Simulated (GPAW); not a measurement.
CSO:

```
S O C
1.0
     3.29399    1.90179    2.02352
    -3.29399    1.90179    2.02352
     0.00000   -3.80357    2.02352
S O C
1 1 1
Direct
  0.54100 0.54100 0.54100
  0.99149 0.99149 0.99149
  0.79770 0.79770 0.79770
```

The cell comes from a database or a generator and needn't be the stable form of this composition.

Base run:

| Property | Result |
| --- | --- |
| Program | GPAW 26.7.0 |
| Functional | r2SCAN |
| Potentials or basis | GPAW PAW data sets (gpaw-data 1.2.1) |
| Cutoff | 800 eV |
| Basis | pw |
| k mesh | 5 × 5 × 5 |
| Occupations | fermi-dirac, width 0.05 eV |
| Spin | no spin polarisation |

Its results: band gap on the k mesh 5.41 eV, indirect (least direct gap 5.52 eV); pressure -1.7 GPa; largest force 1.412 eV/Å.

Problem. The run is repeated on the same cell with these changes: functional from r2SCAN to PBEsol; potentials or basis from GPAW PAW data sets (gpaw-data 1.2.1) to PAW data sets generated in the run's folder for this functional. What comes out?

Solution. Band gap on the k mesh 4.95 eV, indirect (least direct gap 5.07 eV); pressure -0.5 GPa; largest force 0.865 eV/Å.

Caveats: the PAW data sets were made with another functional, which shifts forces and pressure a little (some runs).

A k mesh can miss the band edges.

Not every run made on this cell is shown here.

Wall time of the runs with 3 atoms in the input: PBEsol band structure, 2.5 min on one thread of Arm Neoverse V1; r2SCAN band structure, 5.8 min on one thread of Arm Neoverse V2. Each time covers all that its run computed. The hosts were shared with other jobs, which can slow a run.
